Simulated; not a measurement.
# InAg3 (Pm-3m): a single-point run

Aim: a sound single-point run of InAg3 (Pm-3m). The structure is shown as the input types it.

Program: an electronic-structure code. Level of theory: Kohn-Sham DFT, with the functional, basis and potentials that each input names (as first typed). These are calculated values, not measurements.

### Step 1. The system as given

It takes space group Pm-3m (No. 221, cubic). Conventional cell: a = 4.184 Å, b = 4.184 Å, c = 4.184 Å, α = 90.00°, β = 90.00°, γ = 90.00°. Around In (site symmetry m-3m) lie 12 Ag at 2.96 Å. Around Ag (site symmetry 4/mmm) lie 4 In at 2.96 Å and 8 Ag at 2.96 Å.

As a file:

```
CELL_PARAMETERS angstrom
4.18421 0.00000 0.00000
0.00000 4.18421 0.00000
0.00000 0.00000 4.18421
ATOMIC_POSITIONS crystal
In 0.00000 0.00000 0.00000
Ag 0.00000 0.50000 0.50000
Ag 0.50000 0.00000 0.50000
Ag 0.50000 0.50000 0.00000
```

### Step 2. Running it

File input.yaml:

```yaml
crystal:
  lattice:
    - [4.1842137344, 0.0, 0.0]
    - [0.0, 4.1842137344, 0.0]
    - [0.0, 0.0, 4.1842137344]
  atoms:
    - { symbol: In, position: [0.0, 0.0, 0.0] }
    - { symbol: Ag, position: [0.0, 0.5, 0.5] }
    - { symbol: Ag, position: [0.5, 0.0, 0.5] }
    - { symbol: Ag, position: [0.5, 0.5, 0.0] }
basis:
  ecutwfc: 500
  ecutrho_ratio: 4
kpoints:
  mp_grid: { grid: [8, 8, 8] }
hamiltonian:
  xc: r2scan
  hubbard: { sites: [{ species: Ag, l: d, u_eff: 40.0 }] }
scf:
  occupations: { method: gaussian, width: 0.05 }
  max_iter: 80
output:
  forces: true
  stress: true
```

Run with:

```bash
$ dft run input.yaml --threads 4 --pin off --max-ram 7168MiB --backend cpu --events-out ev --progress --plain --runs-dir out
```

Q: Will this input give a usable result? If not, why, and what should change?

This run ends as converged, with warnings (filled band counts differ across k points). That alone doesn't make the input a sound one.

The suspect setting: hamiltonian.hubbard.sites is [{species: Ag, l: d, u_eff: 40.0}]. The Hubbard parameter is far from any physical value.

To check: delete hamiltonian.hubbard.sites.

Cost: of two timed runs behind this (inputs of 4 atoms), the shorter took 1.8 s of wall time and the longer 4.1 s, on 4 threads of Intel Xeon 6975P-C (Granite Rapids). For example: r2SCAN single point, 1.8 s. The hosts were shared, and the program was a development build.
